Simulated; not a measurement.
Li₃Tl₂Cd: energy from the work of forces and stress

```
Li Tl Cd
1.0
     3.37885    0.00000    0.00000
     0.00000    3.37885    0.00000
     0.00000    0.00000   10.22991
Li Tl Cd
3 2 1
Direct
  0.00000 0.00000 0.83907
  0.00000 0.00000 0.16093
  0.00000 0.00000 0.50000
  0.50000 0.50000 0.32482
  0.50000 0.50000 0.67518
  0.50000 0.50000 0.00000
```

All numbers below come from DFT PBE, scalar-relativistic, plane waves, PAW.

Settings: cutoff 420 eV, Γ-centred mesh 10×10×4 on the computed 6-atom cell, Gaussian smearing of 0.10 eV; no spin polarisation.

At the start the stress (GPa, compression positive, xx yy zz yz xz xy) is 1.97 1.97 0.29 0.00 0.00 0.00 and the forces (eV/Å) are Li1 (0.00, 0.00, 0.05); Li2 (0.00, 0.00, -0.05); Li3 (0.00, 0.00, 0.00); Tl4 (0.00, 0.00, 0.14); Tl5 (0.00, 0.00, -0.14); Cd6 (0.00, 0.00, 0.00). Each variant moves atoms by u and then strains the cell by ε, so an atom ends at (r + u)(1 + ε); shears are tensor components, each standing twice in ε. The starting volume is 116.79 Å³.

Variant 1: strain (xx yy zz yz xz xy, %) 0.22 0.22 -1.28 0.00 0.00 0.00, moves (Å) Li1 (0.000, 0.000, 0.159); Li2 (0.000, 0.000, -0.159); Tl4 (0.000, 0.000, 0.069); Tl5 (0.000, 0.000, -0.069). There the stress is 2.13 2.13 1.45 0.00 0.00 0.00 GPa and the forces (eV/Å) are Li1 (0.00, 0.00, -0.37); Li2 (0.00, 0.00, 0.37); Li3 (0.00, 0.00, 0.00); Tl4 (0.00, 0.00, -0.21); Tl5 (0.00, 0.00, 0.21); Cd6 (0.00, 0.00, 0.00).

Variant 2: strain (xx yy zz yz xz xy, %) 0.92 0.92 -8.08 0.00 0.00 0.00, moves (Å) Li1 (0.000, 0.000, -0.117); Li2 (0.000, 0.000, 0.117); Tl4 (0.000, 0.000, -0.417); Tl5 (0.000, 0.000, 0.417). There the stress is 6.04 6.04 14.01 0.00 0.00 0.00 GPa and the forces (eV/Å) are Li1 (0.00, 0.00, 0.55); Li2 (0.00, 0.00, -0.55); Li3 (0.00, 0.00, 0.00); Tl4 (0.00, 0.00, 2.46); Tl5 (0.00, 0.00, -2.46); Cd6 (0.00, 0.00, 0.00).

Variant 3: strain (xx yy zz yz xz xy, %) 3.93 4.44 4.56 0.00 -2.00 0.00, moves (Å) Li1 (0.101, 0.000, 0.154); Li2 (-0.101, 0.000, -0.154); Tl4 (-0.041, 0.000, 0.179); Tl5 (0.041, 0.000, -0.179). There the stress is -1.30 -1.22 -1.97 0.00 0.89 0.00 GPa and the forces (eV/Å) are Li1 (-0.16, 0.00, -0.29); Li2 (0.16, 0.00, 0.29); Li3 (0.00, 0.00, 0.00); Tl4 (-0.01, 0.00, -0.38); Tl5 (0.01, 0.00, 0.38); Cd6 (0.00, 0.00, 0.00).

Variant 4: strain (xx yy zz yz xz xy, %) 0.72 0.72 3.72 0.00 0.00 0.00, moves (Å) Li1 (0.000, 0.000, 0.248); Li2 (0.000, 0.000, -0.248); Tl4 (0.000, 0.000, -0.079); Tl5 (0.000, 0.000, 0.079). There the stress is 0.73 0.73 -0.59 0.00 0.00 0.00 GPa and the forces (eV/Å) are Li1 (0.00, 0.00, -0.40); Li2 (0.00, 0.00, 0.40); Li3 (0.00, 0.00, 0.00); Tl4 (0.00, 0.00, 0.06); Tl5 (0.00, 0.00, -0.06); Cd6 (0.00, 0.00, 0.00).

**Question.** Estimate each change of free energy from forces and stresses by the trapezoid rule along the path (r + tu)(1 + tε), t from 0 to 1, and compare with the computed change.

**Answer.** The derivative of the energy along the path is −F·u(1 + tε) for the atoms and −V σ(1 + tε)⁻¹ : ε for the cell, with F, σ and V taken at t (σ positive in compression; 1 eV/Å³ = 160.2 GPa). Averaging t = 0 and t = 1 gives, in meV per atom:
```json
{"variant": "1", "work on atoms": "9.1", "work on cell": "0.3", "sum": "9.3", "computed": "9.1"}
{"variant": "2", "work on atoms": "177.8", "work on cell": "63.0", "sum": "240.7", "computed": "190.7"}
{"variant": "3", "work on atoms": "16.6", "work on cell": "4.3", "sum": "20.9", "computed": "27.8"}
{"variant": "4", "work on atoms": "17.7", "work on cell": "-1.7", "sum": "16.0", "computed": "16.8"}
```

The rule is exact for a quadratic energy surface and overshoots a term ct³ by c/2, so the difference between the last two columns measures the net anharmonic part along the path (terms of opposite sign can cancel, and the finite basis adds a little): 2 to 26 % here. The largest difference belongs to a path far outside the harmonic range.

Spin–orbit coupling is left out, which can shift energies with elements as heavy as these.

Timing: 5 timed runs behind this (PBE single point; inputs of 6 atoms) needed 20 to 58 s of wall time each (median 22 s), on one thread (processor not recorded). The program was a development build.
